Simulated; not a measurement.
**AgAu under changes of volume**

One of the cells (17.408 Å³/atom); the others are scaled copies at fixed shape and fractional positions:

```
Au Ag
1.0
     1.45759    0.84154    4.73064
    -1.45759    0.84154    4.73064
     0.00000   -1.68308    4.73064
Au Ag
1 1
Direct
  0.50000 0.50000 0.50000
  0.00000 0.00000 0.00000
```

The cell comes from a database or a generator and needn't be the stable form of this composition.

| Item | Value |
| --- | --- |
| Program | unnamed code |
| Functional | PBE0 |
| Potentials or basis | built-in PAW |
| Cutoff | 420 eV (not typed: the program's choice for these potentials) |
| k mesh | 6 × 6 × 6 |
| Occupations | fermi-dirac, width 0.05 eV |
| Spin | no spin polarisation |

```tsv
volume (Å³/atom)	energy over the lowest point (meV/atom)	pressure (GPa)
16.364	41.38	10.8
16.712	21.92	7.2
17.060	8.79	4.5
17.408	?	?
17.756	0.00	-0.3
18.104	2.89	-2.4
18.453	10.05	-4.2
```

Problem. What does the run at 17.408 Å³/atom give?

Solution. Energy over the lowest point 2.00 meV/atom; pressure 2.1 GPa.

Worked out: A Birch-Murnaghan fit of order 3 (a polynomial in V^(-2/3)) to the other rows has its minimum at 17.71 Å³/atom with B0 = V·E''(V) = 112 GPa and B' = 4.6 at fixed shape and positions, which overstates the stiffness. It gives 1.78 meV/atom at 17.408 Å³/atom, against the run's 2.00, and -dE/dV = 2.0 GPa, against 2.1.

Energies are extrapolated to zero smearing.

Caveats: all runs use coarse meshes; the PAW data sets come from PBE, with cores solved anew for the run's functional, which leaves a small shift of forces and pressure; the thresholds are loose for stress.

Time and hardware: 7 timed runs behind this (PBE0 single point; inputs of 2 atoms) took 52 to 57 s of wall time each (median 53 s), on 2 threads of Intel Xeon at 2.7 GHz. Launch command: `dft run input.yaml --threads 2 --pin off --max-ram 5632MiB --backend cpu --events-out ev --progress --plain --runs-dir out`. The hosts were shared with other jobs. The program was a development build.
